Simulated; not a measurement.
## ZrO2 with yttrium replacing Zr: do the settings matter for the field gradients?

This input was run with an electronic-structure code:

```yaml
crystal:
  lattice:
    - [0.0, 5.07, 5.07]
    - [5.07, 0.0, 5.07]
    - [5.07, 5.07, 0.0]
  atoms:
    - { symbol: "Y", position: [0.0, 0.0, 0.0] }
    - { symbol: Zr, position: [0.0, 0.0, 0.5] }
    - { symbol: Zr, position: [0.0, 0.5, 0.0] }
    - { symbol: Zr, position: [0.0, 0.5, 0.5] }
    - { symbol: Zr, position: [0.5, 0.0, 0.0] }
    - { symbol: Zr, position: [0.5, 0.0, 0.5] }
    - { symbol: Zr, position: [0.5, 0.5, 0.0] }
    - { symbol: Zr, position: [0.5, 0.5, 0.5] }
    - { symbol: O, position: [0.125, 0.125, 0.125] }
    - { symbol: O, position: [0.125, 0.125, 0.625] }
    - { symbol: O, position: [0.125, 0.625, 0.125] }
    - { symbol: O, position: [0.125, 0.625, 0.625] }
    - { symbol: O, position: [0.625, 0.125, 0.125] }
    - { symbol: O, position: [0.625, 0.125, 0.625] }
    - { symbol: O, position: [0.625, 0.625, 0.125] }
    - { symbol: O, position: [0.625, 0.625, 0.625] }
    - { symbol: O, position: [0.375, 0.375, 0.375] }
    - { symbol: O, position: [0.375, 0.375, 0.875] }
    - { symbol: O, position: [0.375, 0.875, 0.375] }
    - { symbol: O, position: [0.375, 0.875, 0.875] }
    - { symbol: O, position: [0.875, 0.375, 0.375] }
    - { symbol: O, position: [0.875, 0.375, 0.875] }
    - { symbol: O, position: [0.875, 0.875, 0.375] }
    - { symbol: O, position: [0.875, 0.875, 0.875] }
  symmetry: { detect: false }
total_charge: -1
kpoints:
  mp_grid: { grid: [3, 3, 3] }
scf:
  occupations: { method: tetrahedron_uncorrected }
  convergence: { dr2_threshold: 1.0e-11 }
hamiltonian:
  xc: pbe
  pseudopotentials: { kind: paw }
output:
  forces: true
  stress: true
  populations: true
  efg:
    quadrupole_moments_barn: { Zr: -0.176, O: -0.02558 }
    contact_densities: true
```

```sh
dft run input.yaml --threads 1 --pin off --max-ram 3072MiB --backend cpu --events-out ev --progress --plain --runs-dir out
```

It converged. Of its output the block on the nuclei alone is shown, without the SCF iterations, energies, forces and stress (one atom of each set):

```
--- PAW observables at the nuclei: V_zz in 10²¹ V/m², potentials from the cell's mean, atoms counted from 1 ---
  atom   1  Y  V_zz =    -0.000000   η = 0.6513   by run symmetry: not_imposed
            electrostatic potential = -5721.859216 V   contact ρ = 443894.910697 e/Å³
  atom   2  Zr V_zz =    +1.323448   η = 0.5825   by run symmetry: not_imposed   C_q = -5.6321 MHz
            electrostatic potential = -5926.706553 V   contact ρ = 490526.662931 e/Å³
  atom   8  Zr V_zz =    -0.000000   η = 0.0937   by run symmetry: not_imposed   C_q = +0.0000 MHz
            electrostatic potential = -5926.550492 V   contact ρ = 490526.950828 e/Å³
  atom   9  O  V_zz =    -1.890356   η = 0.0000   by run symmetry: not_imposed   C_q = +1.1692 MHz
            electrostatic potential = -629.664240 V   contact ρ = 2156.666910 e/Å³
  atom  12  O  V_zz =    -0.217219   η = 0.0000   by run symmetry: not_imposed   C_q = +0.1344 MHz
            electrostatic potential = -629.206243 V   contact ρ = 2156.568806 e/Å³
```

Question: Can these gradients be trusted, and how do they compare with a run on standard settings?

Answer: They agree with the standard run. Against the standard input the change is `crystal.symmetry`: not typed → {detect: false}; `scf.convergence.dr2_threshold`: not typed → 1e-11; `scf.occupations.width`: 0.01 → not typed; `scf.occupations.method`: fermi_dirac → tetrahedron_uncorrected. A site carries the number of its first atom; V_zz in 10²¹ V/m².

| site | atom | V_zz standard | η standard | V_zz here | η here |
| --- | --- | --- | --- | --- | --- |
| Y | 1 | 0.00 | – | <0.005 | – |
| Zr2 | 2 | 1.32 | 0.58 | 1.32 | 0.58 |
| O9 | 9 | -1.89 | 0.00 | -1.89 | 0.00 |
| O12 | 12 | -0.22 | 0.00 | -0.22 | 0.00 |

All printed values agree. Other sites with |V_zz| of 0.02 or less aren't listed. The gap of 3.3 eV is far wider than the smearing, so the levels stay full or empty whatever the smearing's form; with a small gap this would fail. SCF iterations: 8 and 11. New warnings: band table not solved further.

On the reference run: The defect repeats with the cell of 24 atoms, so it feels its images: sites between two images don't show the values beside a lone defect, and zeros or small values of η there can come from the images' arrangement. This high-symmetry form of ZrO2 is unstable when cold, to shifts of the oxygen columns, towards the tetragonal form. The symmetry of the cell holds that distortion back, wholly or in part, and it would change the field gradients, the more the larger the distortion. A uniform background compensates the cell's charge. Without spin–orbit coupling (the program notes it for Y and Zr) the gradients can shift by some per cent, and by up to a factor of two, as the program warns. The cell keeps the host's lattice, where the PBE pressure is 8 GPa (in a charged cell this depends on the convention for the mean potential). The neighbours have not yet relaxed around the defect (largest force 1.8 eV/Å), so a real crystal will differ.

Of two timed runs behind this (inputs of 24 atoms), the shorter took 20 s of wall time and the longer 80 s, on one thread of Arm Neoverse V1. The machines were shared, and the program was a development build.
